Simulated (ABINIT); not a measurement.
GaP:

```
Ga P
1.0
     3.84172    0.00000    0.00000
    -1.92086    3.32703    0.00000
     0.00000    0.00000    6.33293
Ga P
2 2
Direct
  0.33333 0.66667 0.00005
  0.66667 0.33333 0.50005
  0.33333 0.66667 0.37395
  0.66667 0.33333 0.87395
```

Measurements of this composition are mostly on another form, of space group No. 216.

Base run:

| Item | Value |
| --- | --- |
| Program | ABINIT 10.8.3 (patched build) |
| Functional | PBE |
| Potentials or basis | JTH PAW PBE v2.0 |
| Cutoff | 544 eV |
| k mesh | 8 × 8 × 4 |
| Occupations | fermi-dirac, width 0.05 eV |
| Spin | no spin polarisation |

Its results: band gap on the k mesh 1.37 eV, direct; pressure 2.5 GPa.

Question: After a change of settings the same cell gave: band gap on the k mesh 1.68 eV, direct; pressure 2.9 GPa. Which change was it?
A. functional from PBE to RPBE
B. functional from PBE to HCTH407
C. functional from PBE to WC
D. functional from PBE to PBEsol; k mesh from 8 × 8 × 4 to 6 × 6 × 3

Answer: B.

Caveats: the PAW data sets were made with another functional, which shifts forces and pressure a little (some runs).

Cost: 11 timed runs behind this (inputs of 4 atoms) took 9.8 to 90 s of wall time each (median 54 s), on one thread of AMD EPYC 9R14 (Zen 4). Of these: PBE single point (3 runs), 9.8 to 18 s each; RPBE band structure, 72 s; WC band structure, 72 s; HCTH407 band structure, 90 s. Each time covers all that its run computed. The hosts were shared with other jobs.
